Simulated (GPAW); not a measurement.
# ZrC (Fm-3m) in GPAW: notebook

The runs below take ZrC through equation of state, band structure, with PBEsol+D4, PBEsol, C09-vdW, PBEsol+D3.

Program: GPAW 26.7.0. These are calculated values, not measurements. Logs are shortened: lines on timing, memory, paths and dates and some standing lists are left out, and cuts for length are marked. The log counts tension as positive stress, the text compression.

### Step 1. The crystal as given

It takes space group Fm-3m (No. 225, cubic). Conventional cell: a = 4.730 Å, b = 4.730 Å, c = 4.730 Å, α = 90.00°, β = 90.00°, γ = 90.00°. Zr (site symmetry m-3m) is surrounded by 6 C at 2.37 Å. C (site symmetry m-3m) has 6 Zr at 2.37 Å as nearest neighbours.

### Step 2. Equation of state, PBEsol+D4

run.py reads:

```python
from ase.calculators.mixing import SumCalculator
from ase.eos import EquationOfState
from ase.io import Trajectory
from ase.spacegroup import crystal
from ase.units import GPa
from dftd4.ase import DFTD4
from gpaw import GPAW, PW, setup_paths

setup_paths.insert(0, '.')

# Zr 4b
# C 4a
atoms = crystal(['Zr', 'C'],
                basis=[[0.5, 0.0, 0.0],
                       [0.0, 0.0, 0.0]],
                spacegroup=225, setting=1,  # Fm-3m
                cellpar=[4.73, 4.73, 4.73, 90.0, 90.0, 90.0],
                primitive_cell=True)

traj = Trajectory('eos.traj', 'w')
volumes, energies = [], []
for x in [0.94, 0.96, 0.98, 1.0, 1.02, 1.04, 1.06]:
    a = atoms.copy()
    a.set_cell(atoms.cell * x**(1 / 3), scale_atoms=True)
    calc = GPAW(mode=PW(800),
                xc='PBEsol',
                kpts={'size': (8, 8, 8), 'gamma': True},
                occupations={'name': 'fermi-dirac', 'width': 0.05},
                nbands=18,
                convergence={'density': 1e-05, 'energy': 1e-05},
                maxiter=150,
                txt=f'eos-{x:.2f}.txt')
    a.calc = SumCalculator([calc, DFTD4(method='pbesol')])
    energies.append(a.get_potential_energy())
    volumes.append(a.get_volume())
    p = -a.get_stress()[:3].mean() / GPa
    calc.write(f'eos-{x:.2f}.gpw')
    traj.write(a)
    print(f'{x:.2f} {volumes[-1]:10.4f} A^3 {energies[-1]:14.6f} eV {p:9.3f} GPa', flush=True)

v0, e0, B = EquationOfState(volumes, energies, eos='birchmurnaghan').fit()
print(f'V0 = {v0:.4f} A^3, E0 = {e0:.6f} eV, B0 = {B / GPa:.2f} GPa')
```

Potentials or basis: PAW data sets generated in the run's folder for this functional, pw.

The run is started by

```sh
> gpaw-setup -f PBEsol C Zr
> OMP_NUM_THREADS=1 python run.py
```

What it wrote:

```text
__  _  _
 | _ |_)|_||  |
 |__||  | ||/\| - 26.7.0

Input parameters:
  mode=PW(ecut=800.0),
  convergence={'density': 1e-05, 'energy': 1e-05},
  kpts=MonkhorstPack(size=(8, 8, 8), gamma=True),
  maxiter=150,
  nbands=18,
  occupations=Occupations(name='fermi-dirac', width=0.05),
  xc=XC(name='PBEsol')

Diagonalizing LCAO Hamiltonian
Converting LCAO to pw mode

               Zr

       C

Atoms  # Å, Bohr magnetons
|   | symbol |        x |        y |        z |    initial magnetic moments |
|---|--------|----------|----------|----------|-----------------------------|
| 0 |     Zr | 2.316721 | 2.316721 | 2.316721 | ( 0.0000,  0.0000,  0.0000) |
| 1 |      C | 0.000000 | 0.000000 | 0.000000 | ( 0.0000,  0.0000,  0.0000) |

Unit cell  # Å
| periodic |        x |        y |        z |  lengths |    angles |
|----------|----------|----------|----------|----------|-----------|
|      yes | 0.000000 | 2.316721 | 2.316721 | 3.276338 | 60.000000 |
|      yes | 2.316721 | 0.000000 | 2.316721 | 3.276338 | 60.000000 |
|      yes | 2.316721 | 2.316721 | 0.000000 | 3.276338 | 60.000000 |

Number of symmetries: 48
Symmetry operations  # r_c * U_cc + t_c -> r_c
|    | kind |            matrix            |
|----|------|------------------------------|
|  0 |  σ   |  1, 0, 0,  1, 0,-1,  1,-1, 0 |
|  1 |  C2  |  1, 0, 0,  1,-1, 0,  1, 0,-1 |
|  2 |  E   |  1, 0, 0,  0, 1, 0,  0, 0, 1 |
|  3 |  σ   |  1, 0, 0,  0, 0, 1,  0, 1, 0 |
|  4 |  C4  |  1, 0,-1,  1, 0, 0,  1,-1, 0 |
|  5 |  S6  |  1, 0,-1,  1,-1, 0,  1, 0, 0 |
|  6 |  σ   |  1, 0,-1,  0, 1,-1,  0, 0,-1 |
|  7 |  C3  |  1, 0,-1,  0, 0,-1,  0, 1,-1 |
|  8 |  S6  |  1,-1, 0,  1, 0, 0,  1, 0,-1 |
|  9 |  C4  |  1,-1, 0,  1, 0,-1,  1, 0, 0 |
| 10 |  C3  |  1,-1, 0,  0,-1, 1,  0,-1, 0 |
| 11 |  σ   |  1,-1, 0,  0,-1, 0,  0,-1, 1 |
| 12 |  σ   |  0, 1, 0,  1, 0, 0,  0, 0, 1 |
| 13 |  C4  |  0, 1, 0,  0, 1,-1, -1, 1, 0 |
| 14 |  C3  |  0, 1, 0,  0, 0, 1,  1, 0, 0 |
| 15 |  S6  |  0, 1, 0, -1, 1, 0,  0, 1,-1 |
| 16 |  C2  |  0, 1,-1,  1, 0,-1,  0, 0,-1 |
| 17 |  σ   |  0, 1,-1,  0, 1, 0, -1, 1, 0 |
| 18 |  S4  |  0, 1,-1,  0, 0,-1,  1, 0,-1 |
| 19 |  C4  |  0, 1,-1, -1, 1, 0,  0, 1, 0 |
| 20 |  C3  |  0, 0, 1,  1, 0, 0,  0, 1, 0 |
| 21 |  σ   |  0, 0, 1,  0, 1, 0,  1, 0, 0 |
| 22 |  S6  |  0, 0, 1,  0,-1, 1, -1, 0, 1 |
| 23 |  C4  |  0, 0, 1, -1, 0, 1,  0,-1, 1 |
| 24 |  S4  |  0, 0,-1,  1, 0,-1,  0, 1,-1 |
| 25 |  C3  |  0, 0,-1,  0, 1,-1,  1, 0,-1 |
| 26 |  C2  |  0, 0,-1,  0,-1, 0, -1, 0, 0 |
| 27 |  S6  |  0, 0,-1, -1, 0, 0,  0,-1, 0 |
| 28 |  S4  |  0,-1, 1,  1,-1, 0,  0,-1, 0 |
| 29 |  C4  |  0,-1, 1,  0, 0, 1, -1, 0, 1 |
| 30 |  C2  |  0,-1, 1,  0,-1, 0,  1,-1, 0 |
| 31 |  σ   |  0,-1, 1, -1, 0, 1,  0, 0, 1 |
| 32 |  C3  |  0,-1, 0,  1,-1, 0,  0,-1, 1 |
| 33 |  S6  |  0,-1, 0,  0, 0,-1, -1, 0, 0 |
| 34 |  S4  |  0,-1, 0,  0,-1, 1,  1,-1, 0 |
| 35 |  C2  |  0,-1, 0, -1, 0, 0,  0, 0,-1 |
| 36 |  C2  | -1, 1, 0,  0, 1, 0,  0, 1,-1 |
| 37 |  S6  | -1, 1, 0,  0, 1,-1,  0, 1, 0 |
| 38 |  S4  | -1, 1, 0, -1, 0, 1, -1, 0, 0 |
| 39 |  C3  | -1, 1, 0, -1, 0, 0, -1, 0, 1 |
| 40 |  S6  | -1, 0, 1,  0, 0, 1,  0,-1, 1 |
| 41 |  C2  | -1, 0, 1,  0,-1, 1,  0, 0, 1 |
| 42 |  C3  | -1, 0, 1, -1, 1, 0, -1, 0, 0 |
| 43 |  S4  | -1, 0, 1, -1, 0, 0, -1, 1, 0 |
| 44 |  C2  | -1, 0, 0,  0, 0,-1,  0,-1, 0 |
| 45 |  i   | -1, 0, 0,  0,-1, 0,  0, 0,-1 |
| 46 |  σ   | -1, 0, 0, -1, 1, 0, -1, 0, 1 |
| 47 |  C2  | -1, 0, 0, -1, 0, 1, -1, 1, 0 |

BZ-sampling:
  Number of BZ points: 512
  Number of IBZ points: 29

  Monkhorst-Pack size: [8, 8, 8]
  Monkhorst-Pack shift: [0.0625, 0.0625, 0.0625]

K-points  # in reciprocal-cell coordinates
|     |                                coordinates |     weight |
|-----|--------------------------------------------|------------|
|   0 | (  0.00000000,   0.00000000,   0.00000000) | 0.00195312 |
|   1 | (  0.12500000,   0.12500000,   0.00000000) | 0.01171875 |
|   2 | (  0.12500000,   0.12500000,   0.12500000) | 0.01562500 |
|   3 | (  0.25000000,   0.12500000,   0.12500000) | 0.02343750 |
|   4 | (  0.25000000,   0.25000000,   0.00000000) | 0.01171875 |
|   5 | (  0.25000000,   0.25000000,   0.12500000) | 0.04687500 |
|   6 | (  0.25000000,   0.25000000,   0.25000000) | 0.01562500 |
|   7 | (  0.37500000,   0.25000000,  -0.37500000) | 0.04687500 |
|   8 | (  0.37500000,   0.25000000,   0.12500000) | 0.04687500 |
|   9 | (  0.37500000,   0.25000000,   0.25000000) | 0.04687500 |
| ... |                                            |            |
|  28 | (  0.50000000,   0.50000000,   0.50000000) | 0.00781250 |

Plane wave coefficients: 1303
Cutoff: 800.0 eV

Spin-components: 1 (collinear spins)
Bands:           18
Projectors:      11
Spin-degeneracy: 2
Datatype:        complex128

Parallelization:
  kpt:    1
  domain: 1
  band:   1

Density:
  Valence electrons: 16.0
  Components: 1
  Grid points: [24 24 24]
  Charge: 0.0  # |e|

Potential:
  Grid points: [24 24 24]

species:
  Zr:
    name:    Zirconium
    Z:       40.0
    valence: 12
    core:    28
    charge:  0.0  # [|e|]
    compensation charges:
      type: gauss
      rc: 0.40  # [Å]
      lmax: 2
    cutoffs:
      filter: 2.39  # [Å]
      core: 1.59  # [Å]
    projectors
    | kind |    occ | energy [eV] | rcut [Å] |
    |------|--------|-------------|----------|
    |   4s |  2.000 |     -54.429 |    1.323 |
    |   5s |  2.000 |      -4.463 |    1.323 |
    |   4p |  6.000 |     -32.434 |    1.334 |
    |   5p |  0.000 |      -1.454 |    1.334 |
    |   4d |  2.000 |      -3.613 |    1.244 |
    |    d |        |      23.598 |    1.244 |

    Using partial waves for Zr as LCAO basis

  C:
    name:    Carbon
    Z:       6.0
    valence: 4
    core:    2
    charge:  0.0  # [|e|]
    compensation charges:
      type: gauss
      rc: 0.20  # [Å]
      lmax: 2
    cutoffs:
      filter: 1.14  # [Å]
      core: 1.14  # [Å]
    projectors
    | kind |    occ | energy [eV] | rcut [Å] |
    |------|--------|-------------|----------|
    |   2s |  2.000 |     -13.648 |    0.635 |
    |   2p |  2.000 |      -5.232 |    0.635 |
    |    s |        |      13.563 |    0.635 |
    |    p |        |      21.979 |    0.635 |
    |    d |        |       0.000 |    0.635 |

    Using partial waves for C as LCAO basis

Reference energy: -98860.812846  # eV

eigensolver:
  PPCG
  Converge bands: occupied
  niter=2

density mixing:
  MSR1-Mixer
  Pratt-step length: 0.05
  Maximum mixing coefficient: 0.75
  Old densities: 10
  SVD Regularization: 0.005
  Good broyden scale: 1.0
  Trust region scale: 1.0
  Backstep threshold: 4.0
  History deletion threshold: 6.0
  Fourier metric: weight=20.0, sigma=0.015

occupation numbers:
  Fermi-Dirac:
    width: 0.0500  # eV

poisson solver:
  ecut: 6400.0  # eV

xc functional:
  name: PBEsol with 2 nearest neighbor stencil

convergence criteria:
- Maximum integral of absolute [dens]ity change: 1e-05 electrons / valence electron
- Maximum [total energy] change in last 3 cyles: 1e-05 eV / valence electron
- Maximum integral of absolute [eigenst]ate change: 4e-08 eV^2 / valence electron
maximum number of iterations: 150

SCF iterations
|iter     | |      energy | eigst |  dens |
|---------|-|-------------|-------|-------|
|iter:   1| |  -21.198609 | -0.00 |       |
|iter:   2| |  -20.643152 | -1.73 | -0.82 |
|iter:   3| |  -19.470038 | -1.16 | -0.90 |
|iter:   4| |  -19.475072 | -3.20 | -1.64 |
|iter:   5| |  -19.479614 | -3.31 | -1.85 |
|iter:   6| |  -19.479567 | -5.13 | -3.11 |
|iter:   7| |  -19.479567c| -6.52 | -3.76 |
|iter:   8| |  -19.479568c| -7.94c| -4.22 |
|iter:   9| |  -19.479568c| -9.09c| -5.43c|

Converged in 9 steps
Energy contributions relative to reference atoms: (reference = -98860.812846)

Energy contributions:
  Kinetic:          16.557216
  Coulomb:         -17.712275
  Zero:              0.373541
  External:          0.000000
  Xc:              -18.696626
  Entropy:          -0.002849
  Spinorbit:         0.000000
  ----------------------------
  Free energy:     -19.480992
  Extrapolated:    -19.479568

dipole moment: (-9.217426, -9.217426, -9.217426)  # |e|*Ang

Fermi level: 10.844
Eigenvalues  # (at kpt = [0.000, 0.000, 0.000])
| band index |      eig [eV] | occ [0-2] |
|------------|---------------|-----------|
|          0 |       -36.934 |     2.000 |
|          1 |       -14.650 |     2.000 |
|          2 |       -14.650 |     2.000 |
|          3 |       -14.650 |     2.000 |
|          4 |        -0.546 |     2.000 |
|          5 |        11.854 |     0.000 |
|          6 |        11.854 |     0.000 |
|          7 |        11.854 |     0.000 |
|          8 |        11.956 |     0.000 |
|          9 |        11.956 |     0.000 |
|         10 |        11.956 |     0.000 |
|         11 |        13.818 |     0.000 |
|         12 |        13.818 |     0.000 |
|        ... |               |           |
|         17 |        34.092 |     0.000 |

No gap
No difference between direct/indirect transitions

Stress tensor  # eV/Ang^3
|         x |         y |         z |
|-----------|-----------|-----------|
| -0.029049 |  0.000000 |  0.000000 |
|  0.000000 | -0.029049 | -0.000000 |
|  0.000000 | -0.000000 | -0.029049 |

# Writing to eos-0.94.gpw (mode='')
```

It took 2.1 min on 1 thread of Arm Neoverse V1, shared host; peak memory 0.26 GiB.

What came out:

```yaml
Equilibrium_volume: 12.58 Å³/atom
Bulk_modulus: 240 GPa
Pressure_derivative_of_the_bulk_modulus: 4.0
```

Energy against volume, from the lowest point:
```tsv
volume (Å³/atom)	energy (meV/atom)
12.434	0.34
12.699	0.00
12.963	7.61
13.228	22.36
13.493	43.54
13.757	70.50
14.022	102.69
```

### Step 3. Band structure, PBEsol, spin-orbit coupling, no magnetisation

run.py reads:

```python
import numpy as np
from ase import Atoms
from ase.dft.bandgap import bandgap
from ase.io import write
from ase.units import GPa
from gpaw import GPAW, PW, setup_paths
from gpaw.spinorbit import soc_eigenstates

setup_paths.insert(0, '.')

atoms = Atoms(['Zr', 'C'],
              cell=[[0.0, 2.365, 2.365],
                    [2.365, 0.0, 2.365],
                    [2.365, 2.365, 0.0]],
              scaled_positions=[[0.5, 0.5, 0.5],
                                [0.0, 0.0, 0.0]],
              pbc=True)

calc = GPAW(mode=PW(800),
            xc='PBEsol',
            kpts={'size': (8, 8, 8), 'gamma': True},
            occupations={'name': 'fermi-dirac', 'width': 0.05},
            nbands=18,
            convergence={'density': 1e-05, 'energy': 1e-05},
            maxiter=150,
            txt='gpaw.txt')
atoms.calc = calc
energy = atoms.get_potential_energy()
forces = atoms.get_forces()
stress = atoms.get_stress()
calc.write('gs.gpw')
write('result.traj', atoms)
print(f'Energy: {energy:.6f} eV')
print('Forces (eV/A):')
print(forces.round(4))
print('Stress (GPa):', (stress / GPa).round(3))
print('Fermi level:', round(calc.get_fermi_level(), 4), 'eV')
print(f'Gap: {bandgap(calc)[0]:.4f} eV, direct: {bandgap(calc, direct=True)[0]:.4f} eV')

path = atoms.cell.bandpath('GXWKGLUWLK,UX', npoints=60, eps=1e-4)
bs_calc = calc.fixed_density(kpts=path, symmetry='off', nbands=27,
                             convergence={'bands': 'CBM+6.0', 'eigenstates': 1e-6}, txt='bands.txt')
bs = bs_calc.band_structure()
bs.write('bs.json')
print(f'Gap on the path: {bandgap(bs_calc)[0]:.4f} eV')

soc = soc_eigenstates(bs_calc, theta=54.7, phi=45)
np.savetxt('soc_bands.dat', soc.eigenvalues(), fmt='%.4f')
mesh = soc_eigenstates('gs.gpw', theta=54.7, phi=45)
np.savetxt('soc_mesh.dat', mesh.eigenvalues(), fmt='%.4f')
print('Fermi level with spin-orbit coupling:', round(mesh.fermi_level, 4), 'eV')
```

Potentials or basis: PAW data sets generated in the run's folder for this functional, pw.

The run is started by

```sh
> gpaw-setup -f PBEsol C Zr
> OMP_NUM_THREADS=1 python run.py
```

gpaw.txt:

```text
__  _  _
 | _ |_)|_||  |
 |__||  | ||/\| - 26.7.0

Input parameters:
  mode=PW(ecut=800.0),
  convergence={'density': 1e-05, 'energy': 1e-05},
  kpts=MonkhorstPack(size=(8, 8, 8), gamma=True),
  maxiter=150,
  nbands=18,
  occupations=Occupations(name='fermi-dirac', width=0.05),
  xc=XC(name='PBEsol')

Diagonalizing LCAO Hamiltonian
Converting LCAO to pw mode

               Zr

       C

Atoms  # Å, Bohr magnetons
|   | symbol |        x |        y |        z |    initial magnetic moments |
|---|--------|----------|----------|----------|-----------------------------|
| 0 |     Zr | 2.365000 | 2.365000 | 2.365000 | ( 0.0000,  0.0000,  0.0000) |
| 1 |      C | 0.000000 | 0.000000 | 0.000000 | ( 0.0000,  0.0000,  0.0000) |

Unit cell  # Å
| periodic |        x |        y |        z |  lengths |    angles |
|----------|----------|----------|----------|----------|-----------|
|      yes | 0.000000 | 2.365000 | 2.365000 | 3.344615 | 60.000000 |
|      yes | 2.365000 | 0.000000 | 2.365000 | 3.344615 | 60.000000 |
|      yes | 2.365000 | 2.365000 | 0.000000 | 3.344615 | 60.000000 |

Number of symmetries: 48
Symmetry operations  # r_c * U_cc + t_c -> r_c
|    | kind |            matrix            |
|----|------|------------------------------|
|  0 |  σ   |  1, 0, 0,  1, 0,-1,  1,-1, 0 |
|  1 |  C2  |  1, 0, 0,  1,-1, 0,  1, 0,-1 |
|  2 |  E   |  1, 0, 0,  0, 1, 0,  0, 0, 1 |
|  3 |  σ   |  1, 0, 0,  0, 0, 1,  0, 1, 0 |
|  4 |  C4  |  1, 0,-1,  1, 0, 0,  1,-1, 0 |
|  5 |  S6  |  1, 0,-1,  1,-1, 0,  1, 0, 0 |
|  6 |  σ   |  1, 0,-1,  0, 1,-1,  0, 0,-1 |
|  7 |  C3  |  1, 0,-1,  0, 0,-1,  0, 1,-1 |
|  8 |  S6  |  1,-1, 0,  1, 0, 0,  1, 0,-1 |
|  9 |  C4  |  1,-1, 0,  1, 0,-1,  1, 0, 0 |
| 10 |  C3  |  1,-1, 0,  0,-1, 1,  0,-1, 0 |
| 11 |  σ   |  1,-1, 0,  0,-1, 0,  0,-1, 1 |
| 12 |  σ   |  0, 1, 0,  1, 0, 0,  0, 0, 1 |
| 13 |  C4  |  0, 1, 0,  0, 1,-1, -1, 1, 0 |
| 14 |  C3  |  0, 1, 0,  0, 0, 1,  1, 0, 0 |
| 15 |  S6  |  0, 1, 0, -1, 1, 0,  0, 1,-1 |
| 16 |  C2  |  0, 1,-1,  1, 0,-1,  0, 0,-1 |
| 17 |  σ   |  0, 1,-1,  0, 1, 0, -1, 1, 0 |
| 18 |  S4  |  0, 1,-1,  0, 0,-1,  1, 0,-1 |
| 19 |  C4  |  0, 1,-1, -1, 1, 0,  0, 1, 0 |
| 20 |  C3  |  0, 0, 1,  1, 0, 0,  0, 1, 0 |
| 21 |  σ   |  0, 0, 1,  0, 1, 0,  1, 0, 0 |
| 22 |  S6  |  0, 0, 1,  0,-1, 1, -1, 0, 1 |
| 23 |  C4  |  0, 0, 1, -1, 0, 1,  0,-1, 1 |
| 24 |  S4  |  0, 0,-1,  1, 0,-1,  0, 1,-1 |
| 25 |  C3  |  0, 0,-1,  0, 1,-1,  1, 0,-1 |
| 26 |  C2  |  0, 0,-1,  0,-1, 0, -1, 0, 0 |
| 27 |  S6  |  0, 0,-1, -1, 0, 0,  0,-1, 0 |
| 28 |  S4  |  0,-1, 1,  1,-1, 0,  0,-1, 0 |
| 29 |  C4  |  0,-1, 1,  0, 0, 1, -1, 0, 1 |
[... 107 lines left out ...]
    |   2s |  2.000 |     -13.648 |    0.635 |
    |   2p |  2.000 |      -5.232 |    0.635 |
    |    s |        |      13.563 |    0.635 |
    |    p |        |      21.979 |    0.635 |
    |    d |        |       0.000 |    0.635 |

    Using partial waves for C as LCAO basis

Reference energy: -98860.812846  # eV

eigensolver:
  PPCG
  Converge bands: occupied
  niter=2

density mixing:
  MSR1-Mixer
  Pratt-step length: 0.05
  Maximum mixing coefficient: 0.75
  Old densities: 10
  SVD Regularization: 0.005
  Good broyden scale: 1.0
  Trust region scale: 1.0
  Backstep threshold: 4.0
  History deletion threshold: 6.0
  Fourier metric: weight=20.0, sigma=0.015

occupation numbers:
  Fermi-Dirac:
    width: 0.0500  # eV

poisson solver:
  ecut: 6400.0  # eV

xc functional:
  name: PBEsol with 2 nearest neighbor stencil

convergence criteria:
- Maximum integral of absolute [dens]ity change: 1e-05 electrons / valence electron
- Maximum [total energy] change in last 3 cyles: 1e-05 eV / valence electron
- Maximum integral of absolute [eigenst]ate change: 4e-08 eV^2 / valence electron
maximum number of iterations: 150

SCF iterations
|iter     | |      energy | eigst |  dens |
|---------|-|-------------|-------|-------|
|iter:   1| |  -21.167131 | -0.06 |       |
|iter:   2| |  -20.598687 | -1.75 | -0.82 |
|iter:   3| |  -19.447602 | -1.20 | -0.89 |
|iter:   4| |  -19.450924 | -3.09 | -1.60 |
|iter:   5| |  -19.454703 | -3.22 | -1.81 |
|iter:   6| |  -19.454660 | -5.02 | -3.06 |
|iter:   7| |  -19.454660c| -6.40 | -3.71 |
|iter:   8| |  -19.454661c| -7.77c| -4.17 |
|iter:   9| |  -19.454661c| -8.85c| -5.37c|

Converged in 9 steps
Energy contributions relative to reference atoms: (reference = -98860.812846)

Energy contributions:
  Kinetic:           8.653034
  Coulomb:         -11.446512
  Zero:              0.367005
  External:          0.000000
  Xc:              -17.026739
  Entropy:          -0.002898
  Spinorbit:         0.000000
  ----------------------------
  Free energy:     -19.456110
  Extrapolated:    -19.454661

dipole moment: (-9.413969, -9.413969, -9.413969)  # |e|*Ang

Fermi level: 10.067
Eigenvalues  # (at kpt = [0.000, 0.000, 0.000])
| band index |      eig [eV] | occ [0-2] |
|------------|---------------|-----------|
|          0 |       -37.946 |     2.000 |
|          1 |       -15.705 |     2.000 |
|          2 |       -15.705 |     2.000 |
|          3 |       -15.705 |     2.000 |
|          4 |        -1.106 |     2.000 |
|          5 |        11.062 |     0.000 |
|          6 |        11.062 |     0.000 |
|          7 |        11.062 |     0.000 |
|          8 |        11.163 |     0.000 |
|          9 |        11.163 |     0.000 |
|         10 |        11.163 |     0.000 |
|         11 |        12.865 |     0.000 |
|         12 |        12.865 |     0.000 |
|        ... |               |           |
|         17 |        32.183 |     0.000 |

No gap
No difference between direct/indirect transitions

Forces  # eV/Ang
|        x |       y |        z |
|----------|---------|----------|
|  0.00000 | 0.00000 | -0.00000 |  # Zr   0
| -0.00000 | 0.00000 | -0.00000 |  # C    1

Stress tensor  # eV/Ang^3
|        x |        y |        z |
|----------|----------|----------|
| 0.058220 | 0.000000 | 0.000000 |
| 0.000000 | 0.058220 | 0.000000 |
| 0.000000 | 0.000000 | 0.058220 |

# Writing to gs.gpw (mode='')
```

It took 42 s on 1 thread of Arm Neoverse V1, shared host; peak memory 0.27 GiB.

What came out:

| Property | Result |
| --- | --- |
| Free energy | -19.4561 eV |
| Pressure | -9.3 GPa |
| Band gap along the path | none (metal or under the smearing width) |

Levels at the corners of the path, in eV from the Fermi level:
```tsv
point	band 12	band 13	band 14	band 15	band 16	band 17	band 18	band 19	band 20	band 21
Γ	0.95	1.01	1.01	1.01	1.01	1.07	1.07	1.07	1.07	1.14
X	-2.06	-1.70	-1.70	0.04	0.04	0.16	0.16	4.40	4.40	5.52
W	-2.55	-2.38	-2.38	-2.23	-2.23	3.26	3.26	3.27	3.27	5.58
K	-2.99	-2.26	-2.26	-1.49	-1.49	1.50	1.50	4.80	4.80	5.32
Γ	0.95	1.01	1.01	1.01	1.01	1.07	1.07	1.07	1.07	1.14
L	-5.21	-2.83	-2.83	-2.81	-2.81	4.42	4.42	4.43	4.43	5.25
U	-2.99	-2.26	-2.26	-1.49	-1.49	1.50	1.50	4.80	4.80	5.32
W	-2.55	-2.38	-2.38	-2.23	-2.23	3.26	3.26	3.27	3.27	5.58
L	-5.21	-2.83	-2.83	-2.81	-2.81	4.42	4.42	4.43	4.43	5.25
K	-2.99	-2.26	-2.26	-1.49	-1.49	1.50	1.50	4.80	4.80	5.32
U	-2.99	-2.26	-2.26	-1.49	-1.49	1.50	1.50	4.80	4.80	5.32
X	-2.06	-1.70	-1.70	0.04	0.04	0.16	0.16	4.40	4.40	5.52
```

Caveat: spin-orbit coupling was added after a scalar SCF, so levels and gaps hold it while energy, forces, pressure and moments don't; this program's spin-orbit splittings come out too wide for heavy elements.

[end of part 1 of 2]
